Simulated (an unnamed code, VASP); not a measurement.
# C in VASP and in the unnamed code

```
C
1.0
     0.00000    2.21910    2.21910
     2.21910    0.00000    2.21910
     2.21910    2.21910    0.00000
C
2
Direct
  0.00000 0.00000 0.00000
  0.25000 0.25000 0.25000
```

Alike in both runs: task relaxation of cell and atoms; functional PBEsol; k mesh 8 × 8 × 8; occupations gaussian, width 0.1 eV; no spin polarisation.

```csv
,VASP,unnamed code
version,VASP 6.6.1,unnamed code
potentials or method,"VASP PAW PBE potentials, release 64 (C)","scalar-relativistic, plane waves, PAW"
plane-wave cutoff (eV),600,420
valence electrons in the cell,8,8
```

The unnamed code gave:

| Item | Value |
| --- | --- |
| gap on the k mesh at the Fermi level, each at its own relaxed structure (eV) | 4.03 |
| relaxed volume (Å³/atom) | 5.61 |
| relaxed cell length with the largest relative difference (Å) | 2.513 |
| energy change over the relaxation (meV/atom) | -2316 |

Task: What did VASP give for the same quantities?

Result: gap on the k mesh at the Fermi level, each at its own relaxed structure (eV): 4.03; relaxed volume (Å³/atom): 5.62; relaxed cell length with the largest relative difference (Å): 2.514; energy change over the relaxation (meV/atom): -2314.

Caveats: the volume moved by over 15 % (VASP); the PAW data sets were made with another functional, which shifts forces and pressure a little (VASP).

Run times:

|  | VASP | unnamed code |
| --- | --- | --- |
| wall time | not given | 4.3 s |
| run on | 1 core | 1 thread |
| processor | Intel Xeon 6975P-C | Arm Neoverse V1 |
| launch command | `mpirun -np 1 vasp_std > vasp.out` | `dft run input.yaml --threads 1 --pin off --max-ram 2560MiB --backend cpu --events-out ev --progress --plain --runs-dir out` |

Each time is that of a single run on a shared host, so it is rough. The unnamed code's time covers its whole relaxation, of 9 steps. The unnamed code was a development build.
